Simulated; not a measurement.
**Fe2O3 (Hematite): relaxation of cell and atoms with PBE**

The system is Fe2O3 (Hematite).

```
Fe O
1.0
     2.51900    1.45435    4.59067
    -2.51900    1.45435    4.59067
     0.00000   -2.90869    4.59067
Fe O
4 6
Direct
  0.35530 0.35530 0.35530
  0.14470 0.14470 0.14470
  0.64470 0.64470 0.64470
  0.85530 0.85530 0.85530
  0.55590 0.25000 0.94410
  0.25000 0.94410 0.55590
  0.94410 0.55590 0.25000
  0.44410 0.75000 0.05590
  0.75000 0.05590 0.44410
  0.05590 0.44410 0.75000
```

```yaml
Program: an electronic-structure code
Task: relaxation of cell and atoms
Functional: PBE
Potentials_or_basis: built-in PAW
Cutoff: "420 eV (not typed: the program's choice for these potentials)"
k_mesh: 7 × 7 × 7
Occupations: fermi-dirac, width 0.05 eV
Spin: collinear spin, ferromagnetic start
Starting_moments: "[3.0, 3.0, 3.0, 3.0, 0.0, 0.0, 0.0, 0.0, 0.0, 0.0] μB"
```

The relaxed volume is 8.75 Å³/atom, the relaxed cell is a = 5.222 Å, b = 5.222 Å, c = 5.222 Å, α = 54.38°, β = 54.38°, γ = 54.38° and the space group after relaxing (to 0.05 Å) is R-3c (No. 167). The energy gained by relaxing is 110.0 meV/atom. The ionic steps are 13. The pressure after relaxing is 0.0 GPa. The band gap on the k mesh is none (metal or under the smearing width) and the net moment is 4.00 μB per cell. The absolute moment is 4.09 μB per cell and the site moments are Fe +0.86; O +0.03 μB.

Step by step:
```
step  energy change (eV)  largest force (eV/Å)  volume (Å³)
   1              0.0000                0.8731       100.91
   2             -0.2058                0.7377        99.91
   3             -0.4827                1.3528        90.64
   4             -0.7636                0.2148        93.51
   5             -1.1037                0.1933        86.60
   6             -1.1292                0.0680        87.33
   7             -1.1317                0.0328        88.06
   8             -1.1355                0.0186        87.59
   9             -1.1346                0.0233        87.82
  10             -1.1354                0.0017        87.73
  11             -1.0998                0.0015        87.73
  12             -1.1015                0.0007        87.52
  13             -1.1005                0.0007        87.52
```

Final structure:
```
Fe O
1.0
     2.38637    1.37777    4.43637
    -2.38637    1.37777    4.43637
     0.00000   -2.75554    4.43637
Fe O
4 6
Cartesian
  0.0000 0.0000 4.5983
  0.0000 0.0000 2.0563
  0.0000 0.0000 8.7108
  0.0000 0.0000 11.2529
  0.7472 -1.4613 7.7637
  -1.6391 0.0835 7.7637
  0.8919 1.3778 7.7637
  -0.7472 1.4613 5.5455
  1.6391 -0.0835 5.5455
  -0.8919 -1.3778 5.5455
```

Levels at points of the mesh, in eV from the Fermi level:
Spin up:
```tsv
k point	band 49	band 50	band 51	band 52	band 53	band 54	band 55	band 56
(0.00, 0.00, 0.00)	-1.05	-0.62	-0.56	-0.56	0.45	0.45	0.61	0.61
```
Spin down:
| k point | band 46 | band 47 | band 48 | band 49 | band 50 | band 51 |
| --- | --- | --- | --- | --- | --- | --- |
| (0.00, 0.00, 0.00) | -0.67 | -0.67 | -0.31 | 0.30 | 0.30 | 0.47 |

Wall time 3.5 min on 4 threads of Arm Neoverse V1 (shared host), peak memory 0.81 GiB.

Caveat: the plane-wave basis is chosen anew once the cell has moved, so the energies of steps on either side of that aren't comparable; the pressure holds a Pulay correction of +0.9 GPa for the finite cutoff; semilocal functionals often make such compounds metallic where correlation or magnetic order opens a gap, which also shifts bond lengths; only a ferromagnetic start was run, and an antiferromagnetic order may lie lower in energy. With open d or f shells a metallic result of PBE can be an artefact of self-interaction; +U or a hybrid may open a gap.
